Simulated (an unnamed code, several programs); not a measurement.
A 4-atom cell of CsLuS2 (R-3m) from a materials database, relaxed with PBE in the unnamed code (plane waves, PAW): space group R-3m (No. 166), trigonal; conventional cell a = 4.029 Å, c = 24.096 Å, 28.22 Å³ an atom. Cs has 6 S at 3.47 Å; Lu has 6 S at 2.73 Å; S has 3 Lu at 2.73 Å and 3 Cs at 3.47 Å. The cell was then scaled with its shape and fractional coordinates held, which makes it stiffer than a relaxed compression. The values are computed, spin-unpolarised, and not measurements.

| V (Å³/atom) | E (meV/atom) |
| --- | --- |
| 26.530 | 17.70 |
| 28.223 | 0.00 |
| 29.070 | 3.75 |
| 29.917 | 14.31 |

(1) Pass a cubic E = c₀ + c₁u + c₂u² + c₃u³, with u = V − 28.435 Å³, through these points.

(2) Where is the minimum, and what bulk modulus follows?

(3) Predict the energy and the pressure at the withheld volume, 27.377 Å³.

## Answers

(1) c₀ = 0.23, c₁ = +2.258, c₂ = 5.372, c₃ = -0.3286 (meV and Å³).

(2) dE/du = 0 at u = -0.206, so V₀ = 28.23 Å³. B = V₀ d²E/dV² = 28.23 × (2c₂ + 6c₃u) = 28.23 × 11.151 = 315 meV/Å³, and 1 meV/Å³ is 0.16022 GPa: 50 GPa. A third-order Birch-Murnaghan fit to all five points gives 28.23 Å³ and 50 GPa.

(3) With u = -1.058: E ≈ 4.24 meV and P = −dE/dV ≈ +1.64 GPa. The run gives 4.20 meV and, from its stress, +1.63 GPa.

Time and hardware: 5 of the runs behind this (PBE single point; inputs of 4 atoms) took 3.1 to 3.4 s of wall time each (median 3.2 s), on 2 threads of Arm Neoverse V2. Launch command: `dft run input.yaml --threads 2 --pin off --max-ram 2764MiB --backend cpu --events-out ev --progress --plain --runs-dir out`. The hosts were shared, and the unnamed code was a development build.
